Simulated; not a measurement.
**Stiffness of RbCl from strained cells**

```
CELL_PARAMETERS angstrom
0.00000 3.27400 3.27400
3.27400 0.00000 3.27400
3.27400 3.27400 0.00000
ATOMIC_POSITIONS crystal
Rb 0.00000 0.00000 0.00000
Cl 0.50000 0.50000 0.50000
```

Atom numbers follow the list: Rb1, Cl2.

The cell is COD entry 8103714, as deposited and not checked against the literature; nothing was relaxed. It differs from other determinations.

Theory: DFT, PBE, all-electron LAPW, scalar-relativistic.

Sampling and basis: a Γ-centred 7×7×7 k mesh, Fermi–Dirac smearing of 0.02 eV, basis error target 1 meV/atom, no spin polarisation.

The unstrained cell is at 1.15 GPa. Large strains and very small stresses are left out. Each strain is applied once, with fractional coordinates held (clamped ions), and σ below is the change of stress, positive in tension. One finite strain gives stress–strain coefficients at this pressure with an error of the order of the strain times third-order constants, a few per cent for each per cent of strain.

Question: Estimate the stiffness probed by this change, and the stress that it gives: z strained by +2 % at fixed volume.

Answer: σzz − σxx = 1.08 GPa and εzz − εxx = 0.0299, so C11 − C12 = (σzz − σxx)/(εzz − εxx) = 36 GPa.

Question: Estimate the stiffness probed by this change, and the stress that it gives: z strained by +3 % at fixed volume.

Answer: σzz − σxx = 1.57 GPa and εzz − εxx = 0.0447, so C11 − C12 = (σzz − σxx)/(εzz − εxx) = 35 GPa.

Timing: 3 timed runs behind this (inputs of 2 atoms) needed 6.6 to 13 s of wall time each, on one thread of Arm Neoverse V1 or Intel Xeon Platinum 8259CL (Skylake/Cascade Lake). Launch command: `dft run input.yaml --threads 1 --pin off --max-ram 2048MiB --backend cpu --events-out ev --progress --plain --runs-dir out`. The hosts were shared with other jobs. The program was a development build.
